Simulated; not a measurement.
Runs of the program on SrCo2P2. Symmetry: I4/mmm, No. 139, tetragonal system. Conventional cell: a = 3.794 Å, b = 3.794 Å, c = 11.610 Å, α = 90.00°, β = 90.00°, γ = 90.00°. Sr (site symmetry 4/mmm) has 8 P at 3.18 Å and 8 Co at 3.47 Å as nearest neighbours. Around Co (site symmetry -4m2) lie 4 P at 2.24 Å. P (site symmetry 4mm) is surrounded by 4 Co at 2.24 Å.

```csv
task,level,cell,points for each segment of the path,gap on the mesh (eV),pressure (GPa),moment (μB),relaxed volume (Å³/atom)
relaxation of cell and atoms,PBE+D3(BJ),relaxed,-,-,0.0,0.65,(c)
relaxation of cell and atoms,PBEsol+D3(BJ),relaxed,-,-,0.0,(a),15.16
band structure,BLYP,as given,14,none,3.6,(b),-
relaxation of cell and atoms,revPBE,relaxed,-,none,0.0,0.86,17.01
relaxation of cell and atoms,PBE+D4,relaxed,-,-,0.0,0.65,16.04
```

Alike in all rows: potentials or basis built-in PAW; spin collinear, ferromagnetic start; k mesh 10 × 10 × 10; cutoff (eV) 420; smearing fermi-dirac 0.05 eV.

Q: Estimate the missing entries.

A: (a) 0.40; (b) 0.69; (c) 15.87.

Caveats: the plane-wave basis is chosen anew once the cell has moved, so the energies of steps on either side of that aren't comparable (some runs); the PAW data sets come from PBE, with cores solved anew for the run's functional, which leaves a small shift of forces and pressure (some runs).

A k mesh can miss the band edges, and the runs leave out spin-orbit coupling on Sr.

A gap of «none» marks a metal or a gap under the smearing width.

Wall-clock times with 5 atoms in the input: PBE+D3(BJ) cell relaxation, 29 s; PBE+D4 cell relaxation, 30 s; BLYP band structure, 30 s; PBEsol+D3(BJ) cell relaxation, 38 s; revPBE cell relaxation, 1.8 min. They ran on 2 threads of AMD EPYC 9R45 (Zen 5) or Intel Xeon Platinum 8488C (Sapphire Rapids). The times give a sense of scale, and aren't a controlled comparison. The hosts were shared with other jobs. The program was a development build.
